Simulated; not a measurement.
# Li3Sb (Fm-3m): notebook

One crystal, Li3Sb, is run at these levels: r2SCAN; tasks: single point, equation of state.

All numbers are computed with an electronic-structure code; they aren't measurements. Logs are shortened: lines on timing, memory, paths and dates and some standing lists are left out, and cuts for length are marked.

### 1 The structure

Symmetry: Fm-3m, No. 225, cubic system. Conventional cell: a = 6.545 Å, b = 6.545 Å, c = 6.545 Å, α = 90.00°, β = 90.00°, γ = 90.00°. Around Sb (site symmetry m-3m) lie 8 Li at 2.83 Å. Around Li (site symmetry -43m) lie 4 Sb at 2.83 Å and 4 Li at 2.83 Å. Around Li (site symmetry m-3m) lie 8 Li at 2.83 Å.

The cell comes from a database or a generator and needn't be the stable form of this composition.

### 2 Single point, r2SCAN, 16.47 Å³/atom (volume scaled by 0.94)

File input.yaml:

```yaml
crystal:
  lattice:
    - [0.0, 3.2056576657, 3.2056576657]
    - [3.2056576657, 0.0, 3.2056576657]
    - [3.2056576657, 3.2056576657, 0.0]
  atoms:
    - { symbol: Sb, position: [0.0, 0.0, 0.0] }
    - { symbol: Li, position: [0.25, 0.25, 0.25] }
    - { symbol: Li, position: [0.75, 0.75, 0.75] }
    - { symbol: Li, position: [0.5, 0.5, 0.5] }
hamiltonian:
  xc: r2scan
  pseudopotentials: { kind: paw }
kpoints:
  mp_grid: { grid: [7, 7, 7] }
scf:
  occupations: { method: fermi_dirac, width: 0.05 }
output:
  forces: true
  stress: true
  eigenvalues: true
```

Potentials or basis: built-in PAW.

Run with:

```sh
$ dft run input.yaml --threads 2 --pin off --max-ram 5632MiB --backend cpu --events-out ev --progress --plain --runs-dir out
```

Output:

```text
Warning: RAYON_NUM_THREADS=2 ignored (pool sized by the plan → 2); use --threads N
Engine: dft, aarch64-unknown-linux-gnu
Pseudopotentials: kind: paw
Pseudopotential: Sb, paw, valence charge 15, recommended cutoff 500 eV (meta_gga), Sb.paw
Pseudopotential: Li, paw, valence charge 3, recommended cutoff 500 eV (meta_gga), Li.paw
Functional definition: r2SCAN
  parameter k0 = 0.174
  parameter k1 = 0.065
  parameter a1 = 4.9479
  exchange = r2scan_x(k0 = k0, k1 = k1, a1 = a1)
  correlation = r2scan_c
Crystal: 4 atoms, lattice volume = 65.884 Å³
Basis set: ecut = 500 eV, 1687 PW (Γ), exchange–correlation on 144×144×144 points (64 copies of the dense FFT grid, shifted against one another)
Bands: 16, of which v1, the nominal top of the filled ones, is band 12 counted from 1 (11 counted from 0)
Symmetry: 48 space group operations
Space group: Fm-3m (ITA 225), of the structure as read, at distance tolerance 4.0e-5 Å
k-points: 20 of 343
Non-local potential: Sb, projectors of the file, l = 0: 2, l = 1: 2, l = 2: 2, l = 3: 2
Non-local potential: Li, projectors of the file, l = 0: 3, l = 1: 2, l = 2: 1
PAW form: soft (Blöchl's): semilocal exchange-correlation on the pseudo side does not see the compensation charge
PAW frozen core: Sb, regenerated for the run's functional (the file was generated under x = pbe(κ = 0.804, μ = 0.2195149727645171), c = pbe(β = 0.06672455060314922))
PAW one-centre angular grid: Sb, 590 points (default); XC on 160 Gauss nodes
PAW one-centre angular grid: Li, 302 points (default); XC on 327 of its mesh's 2665 points in the sphere
Initial density: superposition of atomic densities (neutral atoms: chi_scale 0, normalization atom), corrected by the library's trained network
Initial wavefunctions: pseudopotential atomic-orbital guess
Functional: x = r2scan, c = r2scan; τ floored in thin density (d = 2e-4 eV/Å³)
SCF iter   1: F=—  HF=-7117.352179 eV  |F-HF|=—  |Δ(HF+E_count)|=         —  Δρ=3.24e-3  dr2=2.10e-3  dr2_τ=4.77e-3  ethr=1.77e-3  ⟨swp⟩=6.2  Hψ=1681  notcnv=0
preconditioner: auto → none  [insulator: Δε(μ)=1.072 eV  Ē_g=8.321 eV  σ=0.050 eV  W_gap=1.00  n_scr=14 (ndim 8)  ℏωp=12.9 eV  f_vac=0.000  D(μ)=0.00/eV (n_scr^D=0)  ε∞_Penn≈3.4]
SCF iter   2: F=—  HF=-7117.422565 eV  |F-HF|=—  |Δ(HF+E_count)|=   7.04e-2  Δρ=1.55e-3  dr2=1.00e-3  dr2_τ=2.54e-5  ethr=8.73e-6  ⟨swp⟩=2.8  Hψ=844  notcnv=0
SCF iter   3: F=—  HF=-7117.423809 eV  |F-HF|=—  |Δ(HF+E_count)|=   1.24e-3  Δρ=5.44e-4  dr2=8.65e-5  dr2_τ=8.07e-6  ethr=4.17e-6  ⟨swp⟩=3.0  Hψ=580  notcnv=0
SCF iter   4: F=—  HF=-7117.423893 eV  |F-HF|=—  |Δ(HF+E_count)|=   8.37e-5  Δρ=6.63e-5  dr2=4.41e-6  dr2_τ=5.92e-8  ethr=3.60e-7  ⟨swp⟩=2.0  Hψ=400  notcnv=0
SCF iter   5: F=—  HF=-7117.423895 eV  |F-HF|=—  |Δ(HF+E_count)|=   1.87e-6  Δρ=2.78e-5  dr2=5.04e-7  dr2_τ=2.27e-9  ethr=1.84e-8  ⟨swp⟩=2.0  Hψ=399  notcnv=0
SCF iter   6: F=-7117.423894 eV  HF=-7117.423894 eV  |F-HF|=3.27e-8  |Δ(HF+E_count)|=   2.07e-7  Δρ=5.86e-6  dr2=2.69e-8  dr2_τ=5.27e-10  ethr=4.17e-10  ⟨swp⟩=6.7  Hψ=1481  notcnv=0
SCF 1 converged in 6 iterations: F = -7117.423894 eV  dr2 = 2.69e-8
SCF converged after 6 iterations
Free energy (F): -7117.423894 eV
Harris-Foulkes:  -7117.423894 eV  (|F-HF|=3.27e-8)
Internal energy: -7117.423894 eV  (E = F + TS)
E sigma→0 (E₀):  -7117.423894 eV
Entropy (-TS):   -0.000000 eV (-0.000 meV/atom)
Fermi energy:    6.630036 eV
--- Per-component energies (eV) ---
  E_band       = -459.075798
  E_kinetic    = 275.616118
  E_local      = -2107.745912  (includes V_loc(G=0)·N_el)
  E_nonlocal   = 264.801157
  E_hartree    = 903.562662
  E_xc         = -160.273116
  E_vxc        = -149.508841  (∫ρ·V_xc dr)
  E_paw        = -4669.720773  (= ΣΔE_a)
  E_vpaw       = -558.914382  (= ΣTr[D̂ρ^β])
  E_aug_tail   = -0.000306  (compensation charges beyond the density's cutoff)
  E_vtau       = 9.550903  (kinetic-family band-sum trace: ∫τ·v_τ [+ j·A + Jᵃ·Aᵃ] dr)
  E_ewald      = -1624.169761
  E_core_change = 0.506037  (= ΣΔE_core)
  E_smearing   = -0.000000  (= −TS)
  E_closure    = -0.000000  (closes the sum)
  Σ components = -7117.423894   (vs F -7117.423894, Δ=0.00e0)
--- Forces (eV/Å), atoms counted from 1 ---
  atom   1  Sb    -0.00000000     0.00000000     0.00000000
  atom   2  Li    -0.00000000    -0.00000000    -0.00000000
  atom   3  Li     0.00000000    -0.00000000    -0.00000000
  atom   4  Li     0.00000000    -0.00000000     0.00000000
  max |Σ_I F_I| component: 9.25e-18 eV/Å
--- Stress (GPa, compression-positive) ---
        2.336108       0.000000       0.000000
       -0.000000       2.336108       0.000000
        0.000000       0.000000       2.336108
  P = ⅓ Tr σ = 2.3361 GPa (23.361 kbar)
--- Band table (eV; the first three rows and the last of 20) ---
  k-point 0: bands = ["-42.4526", "-41.4738", "-41.4620", "-22.5078", "-22.5078", "-22.5078", "-22.4932", "-22.4932", "-3.8955", "6.0204", "6.0204", "6.0204", "9.4187", "9.4188", "9.4188", "9.4530"]
  k-point 1: bands = ["-42.4526", "-41.4732", "-41.4626", "-22.5074", "-22.5074", "-22.5074", "-22.4931", "-22.4931", "-3.7716", "4.7710", "5.8246", "5.8246", "9.3603", "9.7439", "9.7439", "10.9113"]
  k-point 2: bands = ["-42.4523", "-41.4716", "-41.4643", "-22.5065", "-22.5065", "-22.5063", "-22.4930", "-22.4930", "-3.4501", "3.0711", "5.5054", "5.5054", "9.2295", "9.2836", "9.2836", "11.9539"]
  k-point 19: bands = ["-42.4520", "-41.4683", "-41.4678", "-22.5058", "-22.5049", "-22.5036", "-22.4937", "-22.4922", "-2.7618", "2.7749", "2.8231", "3.7462", "8.9165", "10.5000", "11.6398", "12.2858"]
```

Run time: 4.8 s. Hardware: 2 threads of Arm Neoverse V1, shared host; peak memory 0.52 GiB.

What came out:

```yaml
Free_energy: -7117.4239 eV
Pressure: 2.3 GPa
Band_gap_on_the_k_mesh: 1.23 eV, indirect (least direct gap 3.40 eV)
```

Caveat: odd divisions of the mesh miss points on the zone boundary, where band edges often lie, so the gap on the mesh can be too wide; spin-orbit coupling is left out, which moves the levels of the heavy elements; the PAW data sets come from PBE, with cores solved anew for the run's functional, which leaves a small shift of forces and pressure.

### 3 Single point, r2SCAN, 16.82 Å³/atom (volume scaled by 0.96)

Changes to input.yaml since step 2:

```diff
@@ -2,5 +2,5 @@
   lattice:
-    - [0.0, 3.2056576657, 3.2056576657]
-    - [3.2056576657, 0.0, 3.2056576657]
-    - [3.2056576657, 3.2056576657, 0.0]
+    - [0.0, 3.2282334635, 3.2282334635]
+    - [3.2282334635, 0.0, 3.2282334635]
+    - [3.2282334635, 3.2282334635, 0.0]
   atoms:
```

Potentials or basis: built-in PAW.

Run with:

```sh
$ dft run input.yaml --threads 2 --pin off --max-ram 5632MiB --backend cpu --events-out ev --progress --plain --runs-dir out
```

Run time: 3.8 s. Hardware: 2 threads of Arm Neoverse V1, shared host; peak memory 0.52 GiB.

Results (log left out):

```yaml
Free_energy: -7117.4405 eV
Pressure: 1.5 GPa
Band_gap_on_the_k_mesh: 1.22 eV, indirect (least direct gap 3.28 eV)
```

Caveat: odd divisions of the mesh miss points on the zone boundary, where band edges often lie, so the gap on the mesh can be too wide; spin-orbit coupling is left out, which moves the levels of the heavy elements; the PAW data sets come from PBE, with cores solved anew for the run's functional, which leaves a small shift of forces and pressure.

### 4 Single point, r2SCAN, 17.17 Å³/atom (volume scaled by 0.98)

Changes to input.yaml since step 3:

```diff
@@ -2,5 +2,5 @@
   lattice:
-    - [0.0, 3.2282334635, 3.2282334635]
-    - [3.2282334635, 0.0, 3.2282334635]
-    - [3.2282334635, 3.2282334635, 0.0]
+    - [0.0, 3.2504978461, 3.2504978461]
+    - [3.2504978461, 0.0, 3.2504978461]
+    - [3.2504978461, 3.2504978461, 0.0]
   atoms:
```

Run with:

```sh
$ dft run input.yaml --threads 2 --pin off --max-ram 5632MiB --backend cpu --events-out ev --progress --plain --runs-dir out
```

Wall time 3.6 s (2 threads of Arm Neoverse V1, shared host); peak memory 0.53 GiB.

The run converged. Its results:

```
Free energy            : -7117.4500 eV
Pressure               : 0.7 GPa
Band gap on the k mesh : 1.21 eV, indirect (least direct gap 3.14 eV)
```

Caveat: odd divisions of the mesh miss points on the zone boundary, where band edges often lie, so the gap on the mesh can be too wide; spin-orbit coupling is left out, which moves the levels of the heavy elements; the PAW data sets come from PBE, with cores solved anew for the run's functional, which leaves a small shift of forces and pressure.

### 5 Single point, r2SCAN, 17.52 Å³/atom

Changes to input.yaml since step 4:

```diff
@@ -2,5 +2,5 @@
   lattice:
-    - [0.0, 3.2504978461, 3.2504978461]
-    - [3.2504978461, 0.0, 3.2504978461]
-    - [3.2504978461, 3.2504978461, 0.0]
+    - [0.0, 3.2724613356, 3.2724613356]
+    - [3.2724613356, 0.0, 3.2724613356]
+    - [3.2724613356, 3.2724613356, 0.0]
   atoms:
```

Run with:

```sh
$ dft run input.yaml --threads 2 --pin off --max-ram 5632MiB --backend cpu --events-out ev --progress --plain --runs-dir out
```

Wall time 3.2 s (2 threads of Arm Neoverse V1, shared host); peak memory 0.53 GiB.

It converged, with:

```
Free energy            : -7117.4530 eV
Pressure               : 0.0 GPa
Band gap on the k mesh : 1.20 eV, indirect (least direct gap 3.01 eV)
```

Caveat: odd divisions of the mesh miss points on the zone boundary, where band edges often lie, so the gap on the mesh can be too wide; spin-orbit coupling is left out, which moves the levels of the heavy elements; the PAW data sets come from PBE, with cores solved anew for the run's functional, which leaves a small shift of forces and pressure.

### 6 Single point, r2SCAN, 17.87 Å³/atom (volume scaled by 1.02)

Changes to input.yaml since step 5:

```diff
@@ -2,5 +2,5 @@
   lattice:
-    - [0.0, 3.2724613356, 3.2724613356]
-    - [3.2724613356, 0.0, 3.2724613356]
-    - [3.2724613356, 3.2724613356, 0.0]
+    - [0.0, 3.2941338966, 3.2941338966]
+    - [3.2941338966, 0.0, 3.2941338966]
+    - [3.2941338966, 3.2941338966, 0.0]
   atoms:
```

Potentials or basis: built-in PAW.

Run with:

```sh
$ dft run input.yaml --threads 2 --pin off --max-ram 5632MiB --backend cpu --events-out ev --progress --plain --runs-dir out
```

Wall time 2.4 s (2 threads of Arm Neoverse V1, shared host); peak memory 0.53 GiB.

The run converged. Its results:

* Free energy: -7117.4501 eV
* Pressure: -0.6 GPa
* Band gap on the k mesh: 1.19 eV, indirect (least direct gap 2.88 eV)

Caveat: odd divisions of the mesh miss points on the zone boundary, where band edges often lie, so the gap on the mesh can be too wide; spin-orbit coupling is left out, which moves the levels of the heavy elements; the PAW data sets come from PBE, with cores solved anew for the run's functional, which leaves a small shift of forces and pressure.

### 7 Single point, r2SCAN, 18.22 Å³/atom (volume scaled by 1.04)

Changes to input.yaml since step 6:

```diff
@@ -2,5 +2,5 @@
   lattice:
-    - [0.0, 3.2941338966, 3.2941338966]
-    - [3.2941338966, 0.0, 3.2941338966]
-    - [3.2941338966, 3.2941338966, 0.0]
+    - [0.0, 3.3155249758, 3.3155249758]
+    - [3.3155249758, 0.0, 3.3155249758]
+    - [3.3155249758, 3.3155249758, 0.0]
   atoms:
```

Run with:

```sh
$ dft run input.yaml --threads 2 --pin off --max-ram 5632MiB --backend cpu --events-out ev --progress --plain --runs-dir out
```

Wall time 4 s (2 threads of Arm Neoverse V1, shared host); peak memory 0.53 GiB.

It converged, with:

| Item | Value |
| --- | --- |
| Free energy | -7117.4418 eV |
| Pressure | -1.2 GPa |
| Band gap on the k mesh | 1.18 eV, indirect (least direct gap 2.75 eV) |

Caveat: odd divisions of the mesh miss points on the zone boundary, where band edges often lie, so the gap on the mesh can be too wide; spin-orbit coupling is left out, which moves the levels of the heavy elements; the PAW data sets come from PBE, with cores solved anew for the run's functional, which leaves a small shift of forces and pressure.

### 8 Single point, r2SCAN, 18.57 Å³/atom (volume scaled by 1.06)

Changes to input.yaml since step 7:

```diff
@@ -2,5 +2,5 @@
   lattice:
-    - [0.0, 3.3155249758, 3.3155249758]
-    - [3.3155249758, 0.0, 3.3155249758]
-    - [3.3155249758, 3.3155249758, 0.0]
+    - [0.0, 3.3366435387, 3.3366435387]
+    - [3.3366435387, 0.0, 3.3366435387]
+    - [3.3366435387, 3.3366435387, 0.0]
   atoms:
```

Run with:

```sh
$ dft run input.yaml --threads 2 --pin off --max-ram 5632MiB --backend cpu --events-out ev --progress --plain --runs-dir out
```

It took 4.2 s on 2 threads of Arm Neoverse V1, shared host; peak memory 0.53 GiB.

It converged, with:

- Free energy: -7117.4287 eV
- Pressure: -1.8 GPa
- Band gap on the k mesh: 1.18 eV, indirect (least direct gap 2.63 eV)

Caveat: odd divisions of the mesh miss points on the zone boundary, where band edges often lie, so the gap on the mesh can be too wide; spin-orbit coupling is left out, which moves the levels of the heavy elements; the PAW data sets come from PBE, with cores solved anew for the run's functional, which leaves a small shift of forces and pressure.

### 9 Equation of state, r2SCAN

Potentials or basis: built-in PAW.

This step only gathers the single runs of the series.

Results:

- Equilibrium volume: 17.52 Å³/atom
- Bulk modulus: 34 GPa
- Pressure derivative of the bulk modulus: 3.8

Energy against volume, from the lowest point:
```csv
volume (Å³/atom),energy (meV/atom)
16.471,7.27
16.822,3.11
17.172,0.74
17.522,0.00
17.873,0.73
18.223,2.79
18.574,6.07
```

Caveat: the PAW data sets were made with another functional, which shifts forces and pressure a little.
